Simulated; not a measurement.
# FeO2 under changes of volume

One of the cells (12.715 Å³/atom); the others are scaled copies at fixed shape and fractional positions:

```
Fe O
1.0
     1.49585    0.86363    4.92114
    -1.49585    0.86363    4.92114
     0.00000   -1.72726    4.92114
Fe O
1 2
Cartesian
  0.0000 0.0000 7.3817
  0.0000 0.0000 3.4264
  0.0000 0.0000 11.3371
```

The cell comes from a database or a generator and needn't be the stable form of this composition.

* Program: an electronic-structure code
* Functional: r2SCAN
* Potentials or basis: all-electron LAPW, scalar-relativistic
* Cutoff: 388 eV (chosen from the basis error)
* Basis error allowed: 0.002 eV/atom
* k mesh: 10 × 10 × 10
* Occupations: fermi-dirac, width 0.05 eV
* Spin: collinear spin, ferromagnetic start
* Starting moments: [3.0, 0.0, 0.0] μB

```tsv
volume (Å³/atom)	energy over the lowest point (meV/atom)	pressure (GPa)	gap on the mesh (eV)
11.952	0.00	-16.3	0.40
12.206	?	?	?
12.461	71.06	-7.9	none
12.715	85.79	-10.5	none
12.969	104.42	-12.8	none
13.224	126.53	-14.9	none
13.478	151.67	-16.7	none
```

**Question.** What does the run at 12.206 Å³/atom give?

**Answer.** Energy over the lowest point 27.77 meV/atom; pressure -18.7 GPa; gap on the mesh 0.46 eV.

The energies don't lie on one smooth curve, so no fit is given. The run at 12.461 Å³/atom lies farthest off, from a change of basis, grid or state.

Energies are extrapolated to zero smearing.

Caveats: a cell with one magnetic atom can't hold antiferromagnetic order, which such compounds often take; semilocal functionals often make such compounds metallic where correlation or magnetic order opens a gap, which also shifts bond lengths (some runs).

A mesh can miss the band edges.

A gap of «none» marks a metal or a gap under the smearing width.

Timing: 7 timed runs behind this (r2SCAN single point; inputs of 3 atoms) took 34 s to 18 min of wall time each (median 35 s), on 4 threads of Arm Neoverse V1. Launch command: `dft run input.yaml --threads 4 --pin off --max-ram 12288MiB --backend cpu --events-out ev --progress --plain --runs-dir out`. The hosts were shared with other jobs. The program was a development build.
